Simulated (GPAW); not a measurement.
# GaAs (P6_3mc) in GPAW: notebook

One crystal, GaAs, is run at these levels: r2SCAN, PBE, r4SCAN, LDA; tasks: band structure, equation of state.

All numbers are computed with GPAW 26.7.0; they aren't measurements. Logs are shortened: lines on timing, memory, paths and dates and some standing lists are left out, and cuts for length are marked. The log counts tension as positive stress, the text compression.

### 1 The structure

It takes space group P6_3mc (No. 186, hexagonal). The conventional cell has a = 3.994 Å, b = 3.994 Å, c = 6.586 Å, α = 90.00°, β = 90.00°, γ = 120.00°. Around As (site symmetry 3m) lie 4 Ga at 2.45 to 2.46 Å. Ga (site symmetry 3m) is surrounded by 4 As at 2.45 to 2.46 Å.

Measurements of this composition are mostly on another form, of space group No. 216.

### 2 Band structure, r2SCAN, spin-orbit coupling, no magnetisation

File run.py:

```python
import numpy as np
from ase.dft.bandgap import bandgap
from ase.io import read, write
from ase.units import GPa
from gpaw import GPAW, PW
from gpaw.spinorbit import soc_eigenstates

atoms = read('GaAs.xyz')

calc = GPAW(mode=PW(600),
            xc='MGGA_X_R2SCAN+MGGA_C_R2SCAN',
            kpts={'size': (6, 6, 3), 'gamma': True},
            occupations={'name': 'fermi-dirac', 'width': 0.05},
            nbands=18,
            convergence={'density': 1e-05, 'energy': 1e-05},
            maxiter=150,
            txt='gpaw.txt')
atoms.calc = calc
energy = atoms.get_potential_energy()
forces = atoms.get_forces()
stress = atoms.get_stress()
calc.write('gs.gpw')
write('result.traj', atoms)
print(f'Energy: {energy:.6f} eV')
print('Forces (eV/A):')
print(forces.round(4))
print('Stress (GPa):', (stress / GPa).round(3))
print('Fermi level:', round(calc.get_fermi_level(), 4), 'eV')
print(f'Gap: {bandgap(calc)[0]:.4f} eV, direct: {bandgap(calc, direct=True)[0]:.4f} eV')

path = atoms.cell.bandpath('GMKGALHA,LM,KH', npoints=80, eps=1e-4)
bs_calc = calc.fixed_density(kpts=path, symmetry='off', nbands=34,
                             convergence={'bands': 'CBM+6.0', 'eigenstates': 1e-6}, txt='bands.txt')
bs = bs_calc.band_structure()
bs.write('bs.json')
print(f'Gap on the path: {bandgap(bs_calc)[0]:.4f} eV')

soc = soc_eigenstates(bs_calc, theta=90, phi=0, ignore_xc_potential=True)
np.savetxt('soc_bands.dat', soc.eigenvalues(), fmt='%.4f')
mesh = soc_eigenstates('gs.gpw', theta=90, phi=0, ignore_xc_potential=True)
np.savetxt('soc_mesh.dat', mesh.eigenvalues(), fmt='%.4f')
print('Fermi level with spin-orbit coupling:', round(mesh.fermi_level, 4), 'eV')
```

File GaAs.xyz:

```xyz
4
Lattice="3.9935904432 0.0000000000 0.0000000000 -1.9967952216 3.4585507761 0.0000000000 0.0000000000 0.0000000000 6.5861091900" Properties=species:S:1:pos:R:3 pbc="T T T"
As     1.9967952218      1.1528502586      5.7563641512
As    -0.0000000002      2.3057005175      2.4633095562
Ga     1.9967952218      1.1528502586      3.2929498759
Ga    -0.0000000002      2.3057005175      6.5860044709
```

Potentials or basis: GPAW PAW data sets (gpaw-data 1.2.1), pw.

Command:

```
OMP_NUM_THREADS=1 python run.py
```

gpaw.txt:

```text
__  _  _
 | _ |_)|_||  |
 |__||  | ||/\| - 26.7.0

Input parameters:
  mode=PW(ecut=600.0),
  convergence={'density': 1e-05, 'energy': 1e-05},
  kpts=MonkhorstPack(size=(6, 6, 3), gamma=True),
  maxiter=150,
  nbands=18,
  occupations=Occupations(name='fermi-dirac', width=0.05),
  xc=XC(name='MGGA_X_R2SCAN+MGGA_C_R2SCAN')

Diagonalizing LCAO Hamiltonian
Converting LCAO to pw mode

        Ga
            As

            Ga
        As

Atoms  # Å, Bohr magnetons
|   | symbol |         x |        y |        z |    initial magnetic moments |
|---|--------|-----------|----------|----------|-----------------------------|
| 0 |     As |  1.996795 | 1.152850 | 5.756364 | ( 0.0000,  0.0000,  0.0000) |
| 1 |     As | -0.000000 | 2.305701 | 2.463310 | ( 0.0000,  0.0000,  0.0000) |
| 2 |     Ga |  1.996795 | 1.152850 | 3.292950 | ( 0.0000,  0.0000,  0.0000) |
| 3 |     Ga | -0.000000 | 2.305701 | 6.586004 | ( 0.0000,  0.0000,  0.0000) |

Unit cell  # Å
| periodic |         x |        y |        z |  lengths |     angles |
|----------|-----------|----------|----------|----------|------------|
|      yes |  3.993590 | 0.000000 | 0.000000 | 3.993590 |  90.000000 |
|      yes | -1.996795 | 3.458551 | 0.000000 | 3.993590 |  90.000000 |
|      yes |  0.000000 | 0.000000 | 6.586109 | 6.586109 | 120.000000 |

Number of symmetries: 6
Symmetry operations  # r_c * U_cc + t_c -> r_c
|   | kind |            matrix            |
|---|------|------------------------------|
| 0 |  σ   |  1, 1, 0,  0,-1, 0,  0, 0, 1 |
| 1 |  E   |  1, 0, 0,  0, 1, 0,  0, 0, 1 |
| 2 |  C3  |  0, 1, 0, -1,-1, 0,  0, 0, 1 |
| 3 |  σ   |  0,-1, 0, -1, 0, 0,  0, 0, 1 |
| 4 |  σ   | -1, 0, 0,  1, 1, 0,  0, 0, 1 |
| 5 |  C3  | -1,-1, 0,  1, 0, 0,  0, 0, 1 |

BZ-sampling:
  Number of BZ points: 108
  Number of IBZ points: 17

  Monkhorst-Pack size: [6, 6, 3]
  Monkhorst-Pack shift: [0.08333333333333333, 0.08333333333333333, 0.0]

K-points  # in reciprocal-cell coordinates
|     |                                coordinates |     weight |
|-----|--------------------------------------------|------------|
|   0 | (  0.00000000,   0.00000000,   0.00000000) | 0.00925926 |
|   1 | (  0.00000000,   0.00000000,   0.33333333) | 0.01851852 |
|   2 | (  0.16666667,   0.00000000,  -0.33333333) | 0.05555556 |
|   3 | (  0.16666667,   0.00000000,   0.00000000) | 0.05555556 |
|   4 | (  0.16666667,   0.00000000,   0.33333333) | 0.05555556 |
|   5 | (  0.33333333,  -0.16666667,   0.00000000) | 0.05555556 |
|   6 | (  0.33333333,  -0.16666667,   0.33333333) | 0.11111111 |
|   7 | (  0.33333333,   0.00000000,  -0.33333333) | 0.05555556 |
|   8 | (  0.33333333,   0.00000000,   0.00000000) | 0.05555556 |
|   9 | (  0.33333333,   0.00000000,   0.33333333) | 0.05555556 |
| ... |                                            |            |
|  16 | (  0.50000000,   0.50000000,   0.33333333) | 0.05555556 |

Plane wave coefficients: 3051
Cutoff: 600.0 eV

Spin-components: 1 (collinear spins)
Bands:           18
Projectors:      20
Spin-degeneracy: 2
Datatype:        complex128

Parallelization:
  kpt:    1
  domain: 1
  band:   1

Density:
  Valence electrons: 16.0
  Components: 1
  Grid points: [24 24 40]
  Charge: 0.0  # |e|

Potential:
  Grid points: [24 24 40]

species:
  As:
    name:    Arsenic
    Z:       33.0
    valence: 5
    core:    28
    charge:  0.0  # [|e|]
    compensation charges:
      type: gauss
      rc: 0.33  # [Å]
      lmax: 2
    cutoffs:
      filter: 1.87  # [Å]
      core: 2.96  # [Å]
    projectors
    | kind |    occ | energy [eV] | rcut [Å] |
    |------|--------|-------------|----------|
    |   4s |  2.000 |     -14.487 |    1.058 |
    |   4p |  3.000 |      -5.196 |    1.058 |
    |    s |        |      12.725 |    1.058 |
    |    p |        |      22.016 |    1.058 |
    |    d |        |       0.000 |    1.058 |

    Using partial waves for As as LCAO basis

  Ga:
    name:    Gallium
    Z:       31.0
    valence: 3
    core:    28
    charge:  0.0  # [|e|]
    compensation charges:
      type: gauss
      rc: 0.37  # [Å]
      lmax: 2
    cutoffs:
      filter: 2.06  # [Å]
      core: 4.17  # [Å]
    projectors
    | kind |    occ | energy [eV] | rcut [Å] |
    |------|--------|-------------|----------|
    |   4s |  2.000 |      -8.945 |    1.164 |
    |   4p |  1.000 |      -2.580 |    1.164 |
    |    s |        |      18.266 |    1.164 |
    |    p |        |      24.631 |    1.164 |
    |    d |        |       0.000 |    1.164 |

    Using partial waves for Ga as LCAO basis

Reference energy: -228775.290258  # eV

eigensolver:
  PPCG
  Converge bands: occupied
  niter=2

density mixing:
  MSR1-Mixer
  Pratt-step length: 0.05
  Maximum mixing coefficient: 0.75
  Old densities: 10
  SVD Regularization: 0.005
  Good broyden scale: 1.0
  Trust region scale: 1.0
  Backstep threshold: 4.0
  History deletion threshold: 6.0
  Fourier metric: weight=20.0, sigma=0.015

occupation numbers:
  Fermi-Dirac:
    width: 0.0500  # eV

poisson solver:
  ecut: 4800.0  # eV

xc functional:
  name: MGGA_X_R2SCAN+MGGA_C_R2SCAN with 2 nearest neighbor stencil

convergence criteria:
- Maximum integral of absolute [dens]ity change: 1e-05 electrons / valence electron
- Maximum [total energy] change in last 3 cyles: 1e-05 eV / valence electron
- Maximum integral of absolute [eigenst]ate change: 4e-08 eV^2 / valence electron
maximum number of iterations: 150

SCF iterations
|iter     | |      energy | eigst |  dens |
|---------|-|-------------|-------|-------|
|iter:   1| |  -50.080010 | -0.59 |       |
|iter:   2| |  -48.396064 | -1.80 | -0.90 |
|iter:   3| |  -48.468434 | -1.70 | -0.90 |
|iter:   4| |  -48.452686 | -2.24 | -1.15 |
|iter:   5| |  -48.453548 | -3.60 | -2.04 |
|iter:   6| |  -48.453999 | -4.43 | -2.53 |
|iter:   7| |  -48.453992 | -6.03 | -3.38 |
|iter:   8| |  -48.453993c| -6.96 | -3.71 |
|iter:   9| |  -48.453993c| -7.46c| -4.35 |
|iter:  10| |  -48.453993c| -7.49c| -4.63 |
|iter:  11| |  -48.453993c| -8.56c| -5.13c|

Converged in 11 steps
Energy contributions relative to reference atoms: (reference = -228775.290258)

Energy contributions:
  Kinetic:          44.487692
  Coulomb:         -38.325805
  Zero:             -0.193691
  External:          0.000000
  Xc:              -54.422190
  Entropy:          -0.000001
  Spinorbit:         0.000000
  ----------------------------
  Free energy:     -48.453994
  Extrapolated:    -48.453993

dipole moment: (-0.000033, -0.000059, 20.610900)  # |e|*Ang

Fermi level: 5.210
Eigenvalues  # (at kpt = [0.000, 0.000, 0.000])
| band index |      eig [eV] | occ [0-2] |
|------------|---------------|-----------|
|          0 |        -8.545 |     2.000 |
|          1 |        -6.869 |     2.000 |
|          2 |        -2.169 |     2.000 |
|          3 |         3.398 |     2.000 |
|          4 |         3.398 |     2.000 |
|          5 |         4.500 |     2.000 |
[... 8 lines left out ...]
|         14 |        10.497 |     0.000 |
|         15 |        12.576 |     0.000 |
|        ... |               |           |
|         17 |        13.194 |     0.000 |

Gap: 1.021 eV
Transition (v -> c):
  (s=0, k=0, n=7, [0.00, 0.00, 0.00]) -> (s=0, k=0, n=8, [0.00, 0.00, 0.00])
No difference between direct/indirect transitions

Forces  # eV/Ang
|        x |       y |        z |
|----------|---------|----------|
| -0.00000 | 0.00000 | -0.01681 |  # As   0
| -0.00000 | 0.00000 | -0.01687 |  # As   1
| -0.00000 | 0.00000 |  0.01663 |  # Ga   2
|  0.00000 | 0.00000 |  0.01663 |  # Ga   3

Stress tensor  # eV/Ang^3
|         x |         y |         z |
|-----------|-----------|-----------|
| -0.003412 | -0.000000 | -0.000000 |
| -0.000000 | -0.003412 |  0.000000 |
| -0.000000 |  0.000000 | -0.002571 |

# Writing to gs.gpw (mode='')
```

Wall time 3 min (1 thread of Arm Neoverse V2, shared host); peak memory 0.5 GiB.

What came out:

```yaml
Free_energy: -48.4540 eV
Pressure: 0.5 GPa
Largest_force: 0.017 eV/Å
Band_gap_on_the_k_mesh: 0.90 eV, direct
Band_gap_along_the_path: 0.90 eV, direct
```

Forces in eV/Å, atoms in the order of the input:
```
As   0.000  0.000 -0.017
As   0.000  0.000 -0.017
Ga   0.000  0.000  0.017
Ga   0.000  0.000  0.017
```

Stress tensor (GPa, compression positive):
```
0.55 0.00 0.00
0.00 0.55 0.00
0.00 0.00 0.41
```

Levels at the corners of the path, in eV from the valence-band top:
| point | band 12 | band 13 | band 14 | band 15 | band 16 | band 17 | band 18 | band 19 | band 20 | band 21 |
| --- | --- | --- | --- | --- | --- | --- | --- | --- | --- | --- |
| Γ | -0.44 | -0.10 | -0.10 | 0.00 | 0.00 | 0.90 | 0.90 | 1.00 | 1.00 | 3.63 |
| M | -2.92 | -2.58 | -2.58 | -1.37 | -1.37 | 1.52 | 1.52 | 2.61 | 2.61 | 4.00 |
| K | -3.26 | -3.26 | -3.23 | -3.00 | -3.00 | 2.38 | 2.38 | 4.88 | 5.11 | 5.11 |
| Γ | -0.44 | -0.10 | -0.10 | 0.00 | 0.00 | 0.90 | 0.90 | 1.00 | 1.00 | 3.63 |
| A | -0.96 | -0.74 | -0.74 | -0.74 | -0.74 | 1.75 | 1.75 | 1.75 | 1.75 | 4.50 |
| L | -2.41 | -2.25 | -2.25 | -2.25 | -2.25 | 1.50 | 1.50 | 1.50 | 1.50 | 3.18 |
| H | -4.03 | -1.94 | -1.94 | -1.90 | -1.90 | 2.31 | 2.31 | 2.34 | 2.34 | 4.96 |
| A | -0.96 | -0.74 | -0.74 | -0.74 | -0.74 | 1.75 | 1.75 | 1.75 | 1.75 | 4.50 |
| L | -2.41 | -2.25 | -2.25 | -2.25 | -2.25 | 1.50 | 1.50 | 1.50 | 1.50 | 3.18 |
| M | -2.92 | -2.58 | -2.58 | -1.37 | -1.37 | 1.52 | 1.52 | 2.61 | 2.61 | 4.00 |
| K | -3.26 | -3.26 | -3.23 | -3.00 | -3.00 | 2.38 | 2.38 | 4.88 | 5.11 | 5.11 |
| H | -4.03 | -1.94 | -1.94 | -1.90 | -1.90 | 2.31 | 2.31 | 2.34 | 2.34 | 4.96 |

Caveat: spin-orbit coupling was added after a scalar SCF, so levels and gaps hold it while energy, forces, pressure and moments don't; this program's spin-orbit splittings come out too wide for heavy elements; the PAW data sets were made with another functional, which shifts forces and pressure a little.

### 3 Band structure, PBE

File run.py:

```python
from ase.dft.bandgap import bandgap
from ase.io import read, write
from ase.units import GPa
from gpaw import GPAW, PW, setup_paths

setup_paths.insert(0, '.')

atoms = read('GaAs.xyz')

calc = GPAW(mode=PW(600),
            xc='PBE',
            kpts={'size': (6, 6, 3), 'gamma': True},
            occupations={'name': 'fermi-dirac', 'width': 0.05},
            nbands=18,
            convergence={'density': 1e-05, 'energy': 1e-05},
            maxiter=150,
            txt='gpaw.txt')
atoms.calc = calc
energy = atoms.get_potential_energy()
forces = atoms.get_forces()
stress = atoms.get_stress()
calc.write('gs.gpw')
write('result.traj', atoms)
print(f'Energy: {energy:.6f} eV')
print('Forces (eV/A):')
print(forces.round(4))
print('Stress (GPa):', (stress / GPa).round(3))
print('Fermi level:', round(calc.get_fermi_level(), 4), 'eV')
print(f'Gap: {bandgap(calc)[0]:.4f} eV, direct: {bandgap(calc, direct=True)[0]:.4f} eV')

path = atoms.cell.bandpath('GMKGALHA,LM,KH', npoints=60, eps=1e-4)
bs_calc = calc.fixed_density(kpts=path, symmetry='off', nbands=34,
                             convergence={'bands': 'CBM+6.0', 'eigenstates': 1e-6}, txt='bands.txt')
bs = bs_calc.band_structure()
bs.write('bs.json')
print(f'Gap on the path: {bandgap(bs_calc)[0]:.4f} eV')
```

GaAs.xyz is that of step 2.

Potentials or basis: PAW data sets generated in the run's folder for this functional, pw.

Command:

```
gpaw-setup -f PBE As Ga
OMP_NUM_THREADS=1 python run.py
```

Wall time 52 s (1 thread of Arm Neoverse V2, shared host); peak memory 0.35 GiB.

Results (log left out):

| Item | Value |
| --- | --- |
| Free energy | -16.4002 eV |
| Pressure | 3.8 GPa |
| Largest force | 0.024 eV/Å |
| Band gap on the k mesh | 0.53 eV, direct |
| Band gap along the path | 0.53 eV, direct |

Forces in eV/Å, atoms in the order of the input:
```
As   0.000  0.000 -0.024
As   0.000  0.000 -0.024
Ga   0.000  0.000  0.024
Ga   0.000  0.000  0.024
```

Stress tensor (GPa, compression positive):
```
3.83 0.00 0.00
0.00 3.83 0.00
0.00 0.00 3.63
```

Levels at the corners of the path, in eV from the valence-band top:
```
point  band 6  band 7  band 8  band 9  band 10  band 11
    Γ   -0.18    0.00    0.00    0.53     0.74     3.52
    M   -2.71   -2.42   -1.22    1.34     2.33     3.81
    K   -3.06   -3.06   -2.83    2.23     4.76     4.76
    Γ   -0.18    0.00    0.00    0.53     0.74     3.52
    A   -0.71   -0.71   -0.71    1.48     1.48     4.33
    L   -2.20   -2.09   -2.09    1.31     1.31     2.94
    H   -3.85   -1.74   -1.74    2.08     2.08     4.76
    A   -0.71   -0.71   -0.71    1.48     1.48     4.33
    L   -2.20   -2.09   -2.09    1.31     1.31     2.94
    M   -2.71   -2.42   -1.22    1.34     2.33     3.81
    K   -3.06   -3.06   -2.83    2.23     4.76     4.76
    H   -3.85   -1.74   -1.74    2.08     2.08     4.76
```

Expect the measured gap to be larger: semilocal functionals such as PBE lack the derivative discontinuity.

(Continued in part 2 of 2.)
